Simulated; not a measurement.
# ZrO2 (P2_1/c): relaxation of cell and atoms with PBEsol

Aim: the relaxation of cell and atoms of ZrO2 with PBEsol.

Program: an electronic-structure code. These are calculated values, not measurements. Logs are shortened: lines on timing, memory, paths and dates and some standing lists are left out, and cuts for length are marked.

**1. The crystal as given**

The structure is monoclinic, space group P2_1/c (No. 14). Conventional cell: a = 5.149 Å, b = 5.202 Å, c = 5.323 Å, α = 90.00°, β = 99.16°, γ = 90.00°. Zr (site symmetry 1) is surrounded by 7 O at 2.05 to 2.27 Å. O (site symmetry 1) is surrounded by 3 Zr at 2.05 to 2.16 Å. Around O (site symmetry 1) lie 4 Zr at 2.15 to 2.27 Å.

**2. Relaxation of cell and atoms, PBEsol**

File input.yaml:

```yaml
crystal:
  lattice:
    - [5.1487, 0.0, 0.0]
    - [0.0, 5.2023, 0.0]
    - [-0.8477618041, 0.0, 5.2551587544]
  atoms:
    - { symbol: Zr, position: [0.2762, 0.4603, 0.709] }
    - { symbol: Zr, position: [0.7238, 0.9603, 0.791] }
    - { symbol: Zr, position: [0.7238, 0.5397, 0.291] }
    - { symbol: Zr, position: [0.2762, 0.0397, 0.209] }
    - { symbol: O, position: [0.0694, 0.1685, 0.8463] }
    - { symbol: O, position: [0.9306, 0.6685, 0.6537] }
    - { symbol: O, position: [0.9306, 0.8315, 0.1537] }
    - { symbol: O, position: [0.0694, 0.3315, 0.3463] }
    - { symbol: O, position: [0.449, 0.7441, 0.9792] }
    - { symbol: O, position: [0.551, 0.2441, 0.5208] }
    - { symbol: O, position: [0.551, 0.2559, 0.0208] }
    - { symbol: O, position: [0.449, 0.7559, 0.4792] }
hamiltonian:
  xc: pbesol
  pseudopotentials: { kind: paw }
kpoints:
  mp_grid: { grid: [5, 5, 5] }
scf:
  occupations: { method: fermi_dirac, width: 0.05 }
output:
  forces: true
  stress: true
  eigenvalues: true
  write_density: true
  write_potential: true
  elf: true
  volumetric_format: npy
relax:
  f_tol: 0.01
  max_steps: 40
  cell: { stress_tol: 0.05 }
```

Potentials or basis: built-in PAW.

On the command line:

```console
$ dft run input.yaml --threads 4 --pin off --max-ram 11264MiB --backend cpu --events-out ev --progress --plain --runs-dir out
```

What it wrote:

```text
Warning: RAYON_NUM_THREADS=4 ignored (pool sized by the plan → 4); use --threads N
Engine: dft, x86_64-unknown-linux-gnu
Pseudopotentials: kind: paw
Pseudopotential: Zr, paw, valence charge 12, recommended cutoff 420 eV (normal), Zr.paw
Pseudopotential: O, paw, valence charge 6, recommended cutoff 420 eV (normal), O.paw
Functional definition: PBEsol
  exchange = pbesol_x
  correlation = pbesol_c
Crystal: 12 atoms, lattice volume = 140.760 Å³
Basis set: ecut = 420 eV, 2755 PW (Γ), exchange–correlation on 72×72×72 points (8 copies of the dense FFT grid, shifted against one another)
Bands: 60, of which v1, the nominal top of the filled ones, is band 48 counted from 1 (47 counted from 0)
Symmetry: 4 space group operations
Space group: P21/c (ITA 14), of the structure as read, at distance tolerance 5.2e-5 Å
k-points: 39 of 125
Non-local potential: Zr, projectors of the file, l = 0: 3, l = 1: 2, l = 2: 2, l = 3: 2
Non-local potential: O, projectors of the file, l = 0: 2, l = 1: 2, l = 2: 1
PAW form: soft (Blöchl's): semilocal exchange-correlation on the pseudo side does not see the compensation charge
PAW frozen core: Zr, regenerated for the run's functional, and the local potential with it (the file was generated under x = pbe(κ = 0.804, μ = 0.2195149727645171), c = pbe(β = 0.06672455060314922))
PAW frozen core: O, regenerated for the run's functional, and the local potential with it (the file was generated under x = pbe(κ = 0.804, μ = 0.2195149727645171), c = pbe(β = 0.06672455060314922))
PAW one-centre angular grid: Zr, 590 points (default); XC on 64 Gauss nodes
PAW one-centre angular grid: O, 110 points (default); XC on 64 Gauss nodes
Initial density: superposition of atomic densities (neutral atoms: chi_scale 0, normalization atom), corrected by the library's trained network
Initial wavefunctions: pseudopotential atomic-orbital guess
Functional: x = pbesol(κ = 0.804, μ = 0.12345679012345678), c = pbesol(β = 0.046)
SCF iter   1: F=—  HF=-21023.162127 eV  |F-HF|=—  |Δ(HF+E_count)|=         —  Δρ=1.84e-2  dr2=3.90e-1  ethr=1.77e-3  ⟨swp⟩=5.1  Hψ=8978  notcnv=0  defer=11
preconditioner: auto → Resta (q_TF=auto, 2.560 Å⁻¹)  ε∞=4.1  [insulator: Δε(μ)=3.436 eV  Ē_g=16.547 eV  σ=0.050 eV  W_gap=1.00  n_scr=34 (ndim 8)  ℏωp=29.4 eV  f_vac=0.028  D(μ)=0.00/eV (n_scr^D=0)  ε∞_Penn≈4.1]
SCF iter   2: F=—  HF=-21023.073840 eV  |F-HF|=—  |Δ(HF+E_count)|=   8.83e-2  Δρ=4.96e-3  dr2=2.21e-2  ethr=4.06e-4  ⟨swp⟩=2.0  Hψ=4057  notcnv=0  defer=236
SCF iter   3: F=—  HF=-21023.069619 eV  |F-HF|=—  |Δ(HF+E_count)|=   4.22e-3  Δρ=1.78e-3  dr2=2.69e-3  ethr=2.30e-5  ⟨swp⟩=2.0  Hψ=3443  notcnv=0  defer=236
SCF iter   4: F=—  HF=-21023.069845 eV  |F-HF|=—  |Δ(HF+E_count)|=   2.25e-4  Δρ=3.69e-4  dr2=1.83e-4  ethr=2.81e-6  ⟨swp⟩=2.0  Hψ=3638  notcnv=0  defer=236
SCF iter   5: F=—  HF=-21023.069857 eV  |F-HF|=—  |Δ(HF+E_count)|=   1.26e-5  Δρ=1.98e-4  dr2=5.14e-5  ethr=1.90e-7  ⟨swp⟩=2.0  Hψ=3352  notcnv=0  defer=236
SCF iter   6: F=—  HF=-21023.069851 eV  |F-HF|=—  |Δ(HF+E_count)|=   6.63e-6  Δρ=3.71e-5  dr2=2.26e-6  ethr=5.35e-8  ⟨swp⟩=2.0  Hψ=3185  notcnv=0  defer=236
SCF iter   7: F=—  HF=-21023.069853 eV  |F-HF|=—  |Δ(HF+E_count)|=   1.85e-6  Δρ=9.79e-6  dr2=1.80e-7  ethr=2.36e-9  ⟨swp⟩=2.0  Hψ=3033  notcnv=0  defer=236
SCF iter   8: F=-21023.069853 eV  HF=-21023.069853 eV  |F-HF|=4.07e-9  |Δ(HF+E_count)|=   1.62e-7  Δρ=2.16e-6  dr2=7.45e-9  ethr=1.04e-10  ⟨swp⟩=14.4  Hψ=15817  notcnv=0
SCF 1 converged in 8 iterations: F = -21023.069853 eV  dr2 = 7.45e-9
relax step   1: F+E_penalty+E_count = -21023.06985288 eV  Δ(F+E_penalty+E_count) = +0.000e0 eV  max|allowed force component| = 1.493e-1 eV/Å  Δτ_max = 0.0000 Å  P = -1.795 GPa  Ω = 140.760 Å³  (8 SCF iters, dr2 threshold 1.00e-7 eV, accepted)
Crystal: 12 atoms, lattice volume = 139.339 Å³
Basis set: ecut = 420 eV, 2731 PW (Γ), exchange–correlation on 72×72×72 points (8 copies of the dense FFT grid, shifted against one another)
Initial density: handed on by an earlier stage of this run
Initial wavefunctions: those handed on with the density
iter 1 solved again at ethr=4.33e-6 eV; its pass at ethr=3.10e-3 eV (dr2=4.16e-3 eV) is discarded
[... 79 lines left out ...]
SCF iter   4: F=—  HF=-21023.089451 eV  |F-HF|=—  |Δ(HF+E_count)|=   1.23e-7  Δρ=3.03e-6  dr2=9.86e-9  ethr=6.48e-10  ⟨swp⟩=2.0  Hψ=3432  notcnv=0
SCF iter   5: F=-21023.089451 eV  HF=-21023.089451 eV  |F-HF|=5.82e-11  |Δ(HF+E_count)|=   3.64e-9  Δρ=8.50e-7  dr2=7.15e-10  ethr=7.37e-12  ⟨swp⟩=7.0  Hψ=12541  notcnv=0
SCF 9 converged in 5 iterations: F = -21023.089451 eV  dr2 = 7.15e-10
relax step   9: F+E_penalty+E_count = -21023.08945098 eV  Δ(F+E_penalty+E_count) = -2.229e-6 eV  max|allowed force component| = 1.944e-3 eV/Å  Δτ_max = 0.0008 Å  P = -0.006 GPa  Ω = 139.527 Å³  energy of the carried Pulay correction = +6.370e-4 eV  (5 SCF iters, dr2 threshold 7.07e-9 eV, accepted)
iter 1 solved again at ethr=1.13e-8 eV; its pass at ethr=3.10e-3 eV (dr2=1.08e-5 eV) is discarded
SCF iter   1: F=—  HF=-21023.088810 eV  |F-HF|=—  |Δ(HF+E_count)|=         —  Δρ=1.31e-5  dr2=2.94e-8  ethr=1.13e-8  ⟨swp⟩=4.0  Hψ=16230  notcnv=0
SCF iter   2: F=—  HF=-21023.088796 eV  |F-HF|=—  |Δ(HF+E_count)|=   1.43e-5  Δρ=6.77e-6  dr2=8.61e-9  ethr=3.06e-11  ⟨swp⟩=2.1  Hψ=4215  notcnv=0
SCF iter   3: F=—  HF=-21023.088796 eV  |F-HF|=—  |Δ(HF+E_count)|=   2.02e-8  Δρ=1.54e-6  dr2=1.48e-9  ethr=8.97e-12  ⟨swp⟩=2.0  Hψ=3318  notcnv=0
SCF iter   4: F=-21023.088796 eV  HF=-21023.088796 eV  |F-HF|=2.18e-11  |Δ(HF+E_count)|=  3.49e-10  Δρ=3.36e-7  dr2=6.70e-11  ethr=1.00e-12  ⟨swp⟩=6.4  Hψ=12700  notcnv=0
SCF 10 converged in 4 iterations: F = -21023.088796 eV  dr2 = 6.70e-11
relax step  10: F+E_penalty+E_count = -21023.08879599 eV  Δ(F+E_penalty+E_count) = +6.550e-4 eV  max|allowed force component| = 1.953e-3 eV/Å  Δτ_max = 0.0000 Å  P = -0.011 GPa  Ω = 139.527 Å³  stress off target by 2.51e-2 GPa  SCF on the basis re-selected at this cell (its energy is not comparable with the rows above)  (4 SCF iters)
basis re-selected at this cell: Δ(F+E_penalty+E_count) = +6.550e-4 eV, ΔP = -0.005 GPa vs the last step (what re-selecting the basis moved, of the pressure what is left beyond the Pulay correction that the steps carried, after the strain that the cell walked since its last selection, with what the two solves' SCF thresholds leave and, on support functions, any second-order correction that the steps lacked; it is no measure of the basis error at this ecutwfc). This SCF's stress stands 2.51e-2 GPa from its target on what of the cell is left free (relax.cell.stress_tol is 5.00e-2 GPa) and its largest allowed force component is 1.95e-3 eV/Å (relax.f_tol is 1.00e-2 eV/Å): within both
SCF converged after 4 iterations
Free energy (F): -21023.088796 eV
Harris-Foulkes:  -21023.088796 eV  (|F-HF|=2.18e-11)
Internal energy: -21023.088796 eV  (E = F + TS)
E sigma→0 (E₀):  -21023.088796 eV
Fermi energy:    12.312243 eV
--- Per-component energies (eV) ---
  E_band       = -360.393110
  E_kinetic    = 2745.969694
  E_local      = -5048.066647  (includes V_loc(G=0)·N_el)
  E_nonlocal   = 694.879543
  E_hartree    = 1686.620897
  E_xc         = -1233.837768
  E_vxc        = -1521.321899  (∫ρ·V_xc dr)
  E_paw        = -12814.316153  (= ΣΔE_a)
  E_vpaw       = -605.115214  (= ΣTr[D̂ρ^β])
  E_aug_tail   = 0.019863  (compensation charges beyond the density's cutoff)
  E_ewald      = -7055.303411
  E_core_change = 0.945185  (= ΣΔE_core)
  E_smearing   = -0.000000  (= −TS)
  E_closure    = 0.000000  (closes the sum)
  Σ components = -21023.088796   (vs F -21023.088796, Δ=0.00e0)
--- Forces (eV/Å), atoms counted from 1 ---
  atom   1  Zr    -0.00195293    -0.00039454    -0.00090664
  atom   2  Zr     0.00195293    -0.00039454     0.00090664
  atom   3  Zr     0.00195293     0.00039454     0.00090664
  atom   4  Zr    -0.00195293     0.00039454    -0.00090664
  atom   5  O     -0.00117252    -0.00031479    -0.00038674
  atom   6  O      0.00117252    -0.00031479     0.00038674
  atom   7  O      0.00117252     0.00031479     0.00038674
  atom   8  O     -0.00117252     0.00031479    -0.00038674
  atom   9  O      0.00038094     0.00003672    -0.00006874
  atom  10  O     -0.00038094     0.00003672     0.00006874
  atom  11  O     -0.00038094    -0.00003672     0.00006874
  atom  12  O      0.00038094    -0.00003672    -0.00006874
  max |Σ_I F_I| component: 2.17e-19 eV/Å
--- Stress (GPa, compression-positive) ---
       -0.025034       0.000000      -0.000591
        0.000000       0.006725       0.000000
       -0.000591       0.000000      -0.014780
  P = ⅓ Tr σ = -0.0110 GPa (-0.110 kbar)
--- Band table (eV; the first three rows and the last of 39) ---
  k-point 0: bands = ["-36.8385", "-36.7707", "-36.7628", "-36.7609", "-15.5754", "-15.5123", "-15.5101", "-15.1437", "-15.0501", "-14.9980", "-14.9285", "-14.8951", "-14.8543", "-14.8214", "-14.7765", "-14.6933", "-7.0730", "-6.0610", "-5.8861", "-5.7851", "-5.2387", "-5.1169", "-4.9004", "-4.7772", "5.3674", "5.3951", "5.8940", "6.0242", "6.0333", "6.3990", "7.2339", "7.3817", "7.6400", "7.8238", "7.9326", "7.9996", "8.6038", "8.6576", "8.6663", "8.7151", "8.8822", "9.3359", "9.3749", "9.6593", "9.8446", "9.9978", "10.3185", "10.4963", "14.4821", "14.8845", "15.1753", "15.4444", "15.5006", "15.9365", "16.1393", "16.3541", "16.4534", "16.9549", "16.9562", "17.1799"]
  k-point 1: bands = ["-36.8318", "-36.7758", "-36.7629", "-36.7625", "-15.5391", "-15.4730", "-15.4475", "-15.1902", "-15.1151", "-14.9608", "-14.9256", "-14.9181", "-14.8573", "-14.8155", "-14.7856", "-14.7624", "-6.9058", "-6.0169", "-5.8790", "-5.7511", "-5.2853", "-5.1889", "-4.9931", "-4.8200", "5.4846", "5.5643", "5.9769", "6.1159", "6.2838", "6.5415", "7.1054", "7.3589", "7.4445", "7.7392", "7.9489", "8.1249", "8.2484", "8.5349", "8.5905", "8.8391", "8.9277", "9.1167", "9.3018", "9.6257", "9.8001", "9.9524", "10.1971", "10.3531", "14.5408", "14.8896", "14.9632", "15.3791", "15.7815", "15.9335", "16.3137", "16.3202", "16.6030", "16.7470", "17.1991", "17.3744"]
  k-point 2: bands = ["-36.8141", "-36.7924", "-36.7634", "-36.7632", "-15.4347", "-15.3780", "-15.3213", "-15.2575", "-15.2392", "-15.0458", "-14.9038", "-14.9032", "-14.8792", "-14.8623", "-14.8109", "-14.8048", "-6.4780", "-5.9864", "-5.9142", "-5.8504", "-5.3014", "-5.1792", "-5.1635", "-4.9695", "5.7394", "5.9779", "6.1291", "6.3410", "6.8106", "6.8371", "6.9770", "7.0116", "7.0948", "7.7658", "7.8071", "7.8826", "7.9850", "8.3416", "8.3841", "8.8490", "8.8740", "9.0742", "9.1936", "9.5947", "9.8204", "9.8372", "9.9741", "10.1112", "14.6519", "14.8005", "14.9799", "15.1268", "15.9691", "16.0078", "16.4594", "16.4832", "16.6413", "16.6946", "17.3222", "17.5199"]
  k-point 38: bands = ["-36.8043", "-36.7932", "-36.7697", "-36.7657", "-15.5128", "-15.4770", "-15.3978", "-15.3246", "-15.1134", "-15.0090", "-14.9277", "-14.8932", "-14.8324", "-14.8127", "-14.7781", "-14.7544", "-6.4015", "-6.1636", "-5.9030", "-5.8516", "-5.2841", "-5.2425", "-4.9955", "-4.9643", "5.9241", "6.0977", "6.3078", "6.3544", "6.4767", "6.7333", "6.8844", "6.9277", "7.3325", "7.7148", "7.8443", "8.1590", "8.1846", "8.2883", "8.6238", "8.8461", "8.9610", "9.1895", "9.2898", "9.3235", "9.5574", "9.6492", "9.7230", "9.8390", "14.6315", "14.7632", "15.0709", "15.2925", "15.7472", "15.7936", "16.0062", "16.1484", "16.3645", "16.5891", "17.1822", "17.4527"]
--- Relaxed structure (8 steps of the walk, 8 accepted, 2 SCFs on fresh bases) ---
  F+E_penalty+E_count = -21023.08879599 eV   max|allowed force component| = 1.953e-3 eV/Å   (the final SCF, on the basis selected at the relaxed cell)
  cell:  # Å, volume = 139.5271 Å³
    - [5.1282814061497675, 3.8117900497462963e-33, -0.019574917139759083]
    - [3.659572700669528e-33, 5.211140271365731, -7.704354593603814e-33]
    - [-0.8643794344171677, -8.410268071041019e-33, 5.224302784804738]
  atoms:
    - { symbol: Zr, position: [0.27719983835230655, 0.4567714441608846, 0.7093920782266402] }
    - { symbol: Zr, position: [0.7228001616476935, 0.9567714441608847, 0.7906079217733595] }
    - { symbol: Zr, position: [0.7228001616476933, 0.5432285558391153, 0.2906079217733596] }
    - { symbol: Zr, position: [0.27719983835230655, 0.04322855583911539, 0.20939207822664038] }
    - { symbol: O, position: [0.0701020546387716, 0.1633698997564512, 0.8412078232191442] }
    - { symbol: O, position: [0.9298979453612282, 0.6633698997564513, 0.6587921767808556] }
    - { symbol: O, position: [0.9298979453612284, 0.8366301002435488, 0.15879217678085575] }
    - { symbol: O, position: [0.07010205463877163, 0.3366301002435488, 0.3412078232191443] }
    - { symbol: O, position: [0.448581020452554, 0.7422685292611424, 0.9796758480801581] }
    - { symbol: O, position: [0.5514189795474462, 0.24226852926114245, 0.5203241519198414] }
    - { symbol: O, position: [0.5514189795474462, 0.2577314707388576, 0.02032415191984152] }
    - { symbol: O, position: [0.448581020452554, 0.7577314707388576, 0.47967584808015845] }
```

It took 83 s on 4 threads of Intel Xeon at 2.70GHz, shared host; peak memory 0.72 GiB.

Results:

* Free energy: -21023.0888 eV
* Relaxed volume: 11.63 Å³/atom
* Relaxed cell: a = 5.128 Å, b = 5.211 Å, c = 5.295 Å, α = 90.00°, β = 99.61°, γ = 90.00°
* Space group after relaxing (to 0.05 Å): P2_1/c (No. 14)
* Energy gained by relaxing: 1.6 meV/atom
* Ionic steps: 10
* Pressure after relaxing: 0.0 GPa
* Band gap on the k mesh: 3.62 eV, indirect (least direct gap 3.67 eV)

Forces in eV/Å, atoms in the order of the input:
```
Zr  -0.002  0.000 -0.001
Zr   0.002  0.000  0.001
Zr   0.002  0.000  0.001
Zr  -0.002  0.000 -0.001
O   -0.001  0.000  0.000
O    0.001  0.000  0.000
O    0.001  0.000  0.000
O   -0.001  0.000  0.000
O    0.000  0.000  0.000
O    0.000  0.000  0.000
O    0.000  0.000  0.000
O    0.000  0.000  0.000
```

Step by step:
| step | energy change (eV) | largest force (eV/Å) | volume (Å³) |
| --- | --- | --- | --- |
| 1 | 0.0000 | 0.1550 | 140.76 |
| 2 | -0.0196 | 0.1047 | 139.34 |
| 3 | -0.0221 | 0.0656 | 139.51 |
| 4 | -0.0228 | 0.0211 | 139.71 |
| 5 | -0.0232 | 0.0053 | 139.67 |
| 6 | -0.0187 | 0.0052 | 139.67 |
| 7 | -0.0191 | 0.0057 | 139.61 |
| 8 | -0.0196 | 0.0045 | 139.52 |
| 9 | -0.0196 | 0.0022 | 139.53 |
| 10 | -0.0189 | 0.0022 | 139.53 |

Final structure:
```
Zr O
1.0
     5.12828    0.00000   -0.01957
     0.00000    5.21114    0.00000
    -0.86438    0.00000    5.22430
Zr O
4 8
Direct
  0.27720 0.45677 0.70939
  0.72280 0.95677 0.79061
  0.72280 0.54323 0.29061
  0.27720 0.04323 0.20939
  0.07010 0.16337 0.84121
  0.92990 0.66337 0.65879
  0.92990 0.83663 0.15879
  0.07010 0.33663 0.34121
  0.44858 0.74227 0.97968
  0.55142 0.24227 0.52032
  0.55142 0.25773 0.02032
  0.44858 0.75773 0.47968
```

Levels at points of the mesh, in eV from the valence-band top:
```csv
k point,band 45,band 46,band 47,band 48,band 49,band 50,band 51,band 52
"(0.00, 0.00, 0.00)",-0.65,-0.50,-0.18,0.00,3.99,4.39,4.68,4.95
```

Caveat: odd divisions of the mesh miss points on the zone boundary, where band edges often lie, so the gap on the mesh can be too wide; the plane-wave basis is chosen anew once the cell has moved, so the energies of steps on either side of that aren't comparable; the pressure holds a Pulay correction of +0.7 GPa for the finite cutoff; the PAW data sets come from PBE, with cores solved anew for the run's functional, which leaves a small shift of forces and pressure. A k mesh can miss the band edges.
